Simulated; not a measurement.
# NbW (Cmmm) in the unnamed code: convergence with wavefunction cutoff

Aim: find how far wavefunction cutoff must go before the results for NbW settle, at LDA. This setting moves, with any that are tied to it; all else stays.

Everything below comes from runs of the unnamed code. Logs are shortened: lines on timing, memory, paths and dates and some standing lists are left out, and cuts for length are marked.

### Step 1. Starting point

Symmetry: Cmmm, No. 65, orthorhombic system. Conventional cell: a = 3.235 Å, b = 4.547 Å, c = 4.598 Å, α = 90.00°, β = 90.00°, γ = 90.00°. Around W (site symmetry mmm) lie 4 W at 2.79 Å and 4 Nb at 2.81 Å. Around Nb (site symmetry mmm) lie 4 Nb at 2.79 Å and 4 W at 2.81 Å.

The cell comes from a database or a generator and needn't be the stable form of this composition.

### Step 2. With wavefunction cutoff 400 eV

The input, input.yaml:

```yaml
crystal:
  lattice:
    - [1.61742925, -2.2736268592, 0.0]
    - [1.61742925, 2.2736268592, 0.0]
    - [0.0, 0.0, 4.5984946638]
  atoms:
    - { symbol: W, position: [0.5, 0.5, 0.5] }
    - { symbol: Nb, position: [0.0, 0.0, 0.0] }
hamiltonian:
  xc: lda
  pseudopotentials: { kind: paw, source: jth, xc_functional: pbe }
kpoints:
  mp_grid: { grid: [8, 8, 5] }
scf:
  occupations: { method: fermi_dirac, width: 0.1 }
output:
  forces: true
  stress: true
  eigenvalues: true
basis:
  ecutwfc: "400 eV"
```

Potentials or basis: JTH PAW.

Run with:

```bash
$ dft run input.yaml --threads 2 --pin off --max-ram 5632MiB --backend cpu --events-out ev --progress --plain --runs-dir out
```

It took 0.7 s on 2 threads of Intel Xeon Platinum 8488C (Sapphire Rapids), shared host; peak memory 0.34 GiB.

What came out:

| Property | Result |
| --- | --- |
| Free energy | -14529.5220 eV |
| Pressure | -10.6 GPa |
| Band gap on the k mesh | none (metal or under the smearing width) |

### Step 3. With wavefunction cutoff 500 eV

Edit input.yaml of step 2 so:

```diff
@@ -20,2 +20,2 @@
 basis:
-  ecutwfc: "400 eV"
+  ecutwfc: "500 eV"
```

Potentials or basis: JTH PAW.

Run with:

```bash
$ dft run input.yaml --threads 2 --pin off --max-ram 5632MiB --backend cpu --events-out ev --progress --plain --runs-dir out
```

It took 0.91 s on 2 threads of Intel Xeon Platinum 8488C (Sapphire Rapids), shared host; peak memory 0.36 GiB.

What came out:

```yaml
Free_energy: -14529.5695 eV
Pressure: -10.6 GPa
Band_gap_on_the_k_mesh: none (metal or under the smearing width)
```

### Step 4. With wavefunction cutoff 600 eV

Edit input.yaml of step 3 so:

```diff
@@ -20,2 +20,2 @@
 basis:
-  ecutwfc: "500 eV"
+  ecutwfc: "600 eV"
```

Run with:

```bash
$ dft run input.yaml --threads 2 --pin off --max-ram 5632MiB --backend cpu --events-out ev --progress --plain --runs-dir out
```

Wall time 1.1 s (2 threads of Intel Xeon Platinum 8488C (Sapphire Rapids), shared host); peak memory 0.37 GiB.

Results:

```
Free energy            : -14529.5951 eV
Pressure               : -10.6 GPa
Band gap on the k mesh : none (metal or under the smearing width)
```

### Step 5. With wavefunction cutoff 700 eV

Edit input.yaml of step 4 so:

```diff
@@ -20,2 +20,2 @@
 basis:
-  ecutwfc: "600 eV"
+  ecutwfc: "700 eV"
```

Run with:

```bash
$ dft run input.yaml --threads 2 --pin off --max-ram 5632MiB --backend cpu --events-out ev --progress --plain --runs-dir out
```

Wall time 1.3 s (2 threads of Intel Xeon Platinum 8488C (Sapphire Rapids), shared host); peak memory 0.39 GiB.

What came out:

| Quantity | Value |
| --- | --- |
| Free energy | -14529.6097 eV |
| Pressure | -10.6 GPa |
| Band gap on the k mesh | none (metal or under the smearing width) |

### Step 6. With wavefunction cutoff 850 eV

Edit input.yaml of step 5 so:

```diff
@@ -20,2 +20,2 @@
 basis:
-  ecutwfc: "700 eV"
+  ecutwfc: "850 eV"
```

Potentials or basis: JTH PAW.

Run with:

```bash
$ dft run input.yaml --threads 2 --pin off --max-ram 5632MiB --backend cpu --events-out ev --progress --plain --runs-dir out
```

Run time: 1.8 s. Hardware: 2 threads of Intel Xeon Platinum 8488C (Sapphire Rapids), shared host; peak memory 0.42 GiB.

The run converged. Its results:

```yaml
Free_energy: -14529.6131 eV
Pressure: -10.6 GPa
Band_gap_on_the_k_mesh: none (metal or under the smearing width)
```

### Step 7. With wavefunction cutoff 1000 eV

Edit input.yaml of step 6 so:

```diff
@@ -20,2 +20,2 @@
 basis:
-  ecutwfc: "850 eV"
+  ecutwfc: "1000 eV"
```

Run with:

```bash
$ dft run input.yaml --threads 2 --pin off --max-ram 5632MiB --backend cpu --events-out ev --progress --plain --runs-dir out
```

Run time: 2 s. Hardware: 2 threads of Intel Xeon Platinum 8488C (Sapphire Rapids), shared host; peak memory 0.45 GiB.

The run converged. Its results:

```yaml
Free_energy: -14529.6181 eV
Pressure: -10.6 GPa
Band_gap_on_the_k_mesh: none (metal or under the smearing width)
```

### Step 8. With wavefunction cutoff 1200 eV

Edit input.yaml of step 7 so:

```diff
@@ -20,2 +20,2 @@
 basis:
-  ecutwfc: "1000 eV"
+  ecutwfc: "1200 eV"
```

Run with:

```bash
$ dft run input.yaml --threads 2 --pin off --max-ram 5632MiB --backend cpu --events-out ev --progress --plain --runs-dir out
```

It took 2.7 s on 2 threads of Intel Xeon Platinum 8488C (Sapphire Rapids), shared host; peak memory 0.48 GiB.

Results (log left out):

```
Free energy            : -14529.6196 eV
Pressure               : -10.6 GPa
Band gap on the k mesh : none (metal or under the smearing width)
```

### Step 9. With wavefunction cutoff 1400 eV

Edit input.yaml of step 8 so:

```diff
@@ -20,2 +20,2 @@
 basis:
-  ecutwfc: "1200 eV"
+  ecutwfc: "1400 eV"
```

Potentials or basis: JTH PAW.

Run with:

```bash
$ dft run input.yaml --threads 2 --pin off --max-ram 5632MiB --backend cpu --events-out ev --progress --plain --runs-dir out
```

Run time: 3 s. Hardware: 2 threads of Intel Xeon Platinum 8488C (Sapphire Rapids), shared host; peak memory 0.52 GiB.

Results (log left out):

| Item | Value |
| --- | --- |
| Free energy | -14529.6213 eV |
| Pressure | -10.6 GPa |
| Band gap on the k mesh | none (metal or under the smearing width) |

### Step 10. With wavefunction cutoff 1700 eV

Edit input.yaml of step 9 so:

```diff
@@ -20,2 +20,2 @@
 basis:
-  ecutwfc: "1400 eV"
+  ecutwfc: "1700 eV"
```

Potentials or basis: JTH PAW.

Run with:

```bash
$ dft run input.yaml --threads 2 --pin off --max-ram 5632MiB --backend cpu --events-out ev --progress --plain --runs-dir out
```

Log:

```text
Warning: the checks of this W dataset prove no rule for summing its radial tables, as where they were carried onto another mesh than they were made on, and Gregory's rule is taken, under which a leading mesh point left out moves its sums only by what lay on the interval it spanned. That does not make them correct, and they differ from Quantum ESPRESSO's on this file; a re-export a fraction of a mesh step off can move them. hamiltonian.pseudopotentials.radial_quadrature: simpson_from_first_knot sums it by `pw.x`'s rule; on a PAW file no value gives `pw.x`'s numbers. What more to know: hamiltonian.pseudopotentials.radial_quadrature, in the input reference
Warning: the checks of this Nb dataset prove no rule for summing its radial tables, as where they were carried onto another mesh than they were made on, and Gregory's rule is taken, under which a leading mesh point left out moves its sums only by what lay on the interval it spanned. That does not make them correct, and they differ from Quantum ESPRESSO's on this file; a re-export a fraction of a mesh step off can move them. hamiltonian.pseudopotentials.radial_quadrature: simpson_from_first_knot sums it by `pw.x`'s rule; on a PAW file no value gives `pw.x`'s numbers. What more to know: hamiltonian.pseudopotentials.radial_quadrature, in the input reference
Warning: RAYON_NUM_THREADS=2 ignored (pool sized by the plan → 2); use --threads N
Engine: dft, x86_64-unknown-linux-gnu
Pseudopotentials: kind: paw
Pseudopotential: W, paw, valence charge 14, recommended cutoff 1290 eV (normal), W.paw
Pseudopotential: Nb, paw, valence charge 13, recommended cutoff 1170 eV (normal), Nb.paw
Functional definition: SPW92
  exchange = slater_x
  correlation = pw_c
Crystal: 2 atoms, lattice volume = 33.821 Å³
Basis set: ecut = 1700 eV, 5395 PW (Γ)
Bands: 18, of which v1, the nominal top of the filled ones, is band 14 counted from 1 (13 counted from 0)
Symmetry: 8 space group operations
Space group: Cmmm (ITA 65), of the structure as read, at distance tolerance 3.2e-5 Å
k-points: 63 of 320
Non-local potential: W, projectors of the file, l = 0: 2, l = 1: 2, l = 2: 2
Non-local potential: Nb, projectors of the file, l = 0: 2, l = 1: 2, l = 2: 2
PAW form: soft (Blöchl's): semilocal exchange-correlation on the pseudo side does not see the compensation charge
PAW frozen core: Nb, regenerated for the run's functional, and the local potential with it (the file was generated under x = pbe(κ = 0.804, μ = 0.2195149727645171), c = pbe(β = 0.06672455060314922))
PAW one-centre angular grid: W, 590 points (default); XC on 64 Gauss nodes
PAW one-centre angular grid: Nb, 590 points (default); XC on 64 Gauss nodes
Initial density: superposition of atomic densities (chi_scale 0.1, normalization cell, long waves kept (reshape's long-wave potential 0.00 eV rms))
Initial wavefunctions: pseudopotential atomic-orbital guess
Functional: x = slater, c = lda
[... 15 lines left out ...]
E sigma→0 (E₀):  -14529.600059 eV
Entropy (-TS):   -0.044092 eV (-22.046 meV/atom)
Fermi energy:    18.951216 eV
--- Per-component energies (eV) ---
  E_band       = -177.304549
  E_kinetic    = 545.111709
  E_local      = -1654.646147  (includes V_loc(G=0)·N_el)
  E_nonlocal   = 783.080161
  E_hartree    = 514.822431
  E_xc         = -385.679324
  E_vxc        = -328.667640  (∫ρ·V_xc dr)
  E_paw        = -11377.862163  (= ΣΔE_a)
  E_vpaw       = -551.828215  (= ΣTr[D̂ρ^β])
  E_aug_tail   = 0.000003  (compensation charges beyond the density's cutoff)
  E_ewald      = -2954.829539
  E_core_change = 0.424857  (= ΣΔE_core)
  E_smearing   = -0.044092  (= −TS)
  E_closure    = -0.000000  (closes the sum)
  Σ components = -14529.622105   (vs F -14529.622105, Δ=0.00e0)
--- Forces (eV/Å), atoms counted from 1 ---
  atom   1  W     -0.00000000     0.00000000     0.00000000
  atom   2  Nb     0.00000000     0.00000000     0.00000000
  max |Σ_I F_I| component: 3.16e-30 eV/Å
--- Stress (GPa, compression-positive) ---
      -10.469905       0.000000       0.000000
        0.000000     -10.863875       0.000000
        0.000000       0.000000     -10.538902
  P = ⅓ Tr σ = -10.6242 GPa (-106.242 kbar)
--- Band table (eV; the first three rows and the last of 63) ---
  k-point 0: bands = ["-54.6358", "-35.2499", "-18.8763", "-18.5014", "-18.3135", "-11.3561", "-10.8240", "-10.6003", "11.3014", "14.4217", "16.4938", "18.7264", "18.7673", "18.8418", "20.7300", "21.6325", "21.7798", "22.2683"]
  k-point 1: bands = ["-54.6358", "-35.2508", "-18.8616", "-18.5004", "-18.3135", "-11.3897", "-10.8277", "-10.6002", "11.6951", "14.5352", "16.6407", "18.4907", "18.6736", "19.2572", "19.6683", "21.4319", "21.7726", "22.1706"]
  k-point 2: bands = ["-54.6358", "-35.2522", "-18.8376", "-18.4989", "-18.3134", "-11.4442", "-10.8336", "-10.6001", "12.5557", "14.6168", "16.9966", "17.9969", "18.1383", "18.5542", "20.4281", "21.1113", "21.7717", "21.8791"]
  k-point 62: bands = ["-54.5434", "-34.9709", "-19.2337", "-18.8867", "-18.6751", "-12.0155", "-11.4195", "-11.1566", "15.0039", "15.5356", "15.7819", "17.3529", "18.3124", "19.8304", "20.3836", "21.0349", "24.7152", "25.4005"]
```

Wall time 4 s (2 threads of Intel Xeon Platinum 8488C (Sapphire Rapids), shared host); peak memory 0.6 GiB.

Results:

```yaml
Free_energy: -14529.6221 eV
Pressure: -10.6 GPa
Band_gap_on_the_k_mesh: none (metal or under the smearing width)
```

### Step 11. Result

| wavefunction cutoff | energy less the tightest run, at zero smearing (meV/atom) | pressure (GPa) | SCF cycles | CPU time (s) | peak memory (GiB) |
| --- | --- | --- | --- | --- | --- |
| 400 eV | 50.05 | -10.56 | 8 | 1.3 | 0.34 |
| 500 eV | 26.31 | -10.56 | 8 | 1.7 | 0.36 |
| 600 eV | 13.48 | -10.62 | 8 | 2.1 | 0.37 |
| 700 eV | 6.22 | -10.63 | 8 | 2.5 | 0.39 |
| 850 eV | 4.49 | -10.63 | 8 | 3.5 | 0.42 |
| 1000 eV | 2.00 | -10.63 | 8 | 3.9 | 0.45 |
| 1200 eV | 1.23 | -10.63 | 8 | 5.2 | 0.48 |
| 1400 eV | 0.40 | -10.62 | 8 | 5.9 | 0.52 |
| 1700 eV | 0.00 | -10.62 | 8 | 7.7 | 0.6 |

Against the tightest run, the energy stays within 1 meV/atom from 1400 eV on; the pressure stays within 0.1 GPa from 400 eV on. The tightest run that finished is the yardstick and may itself not be fully converged.
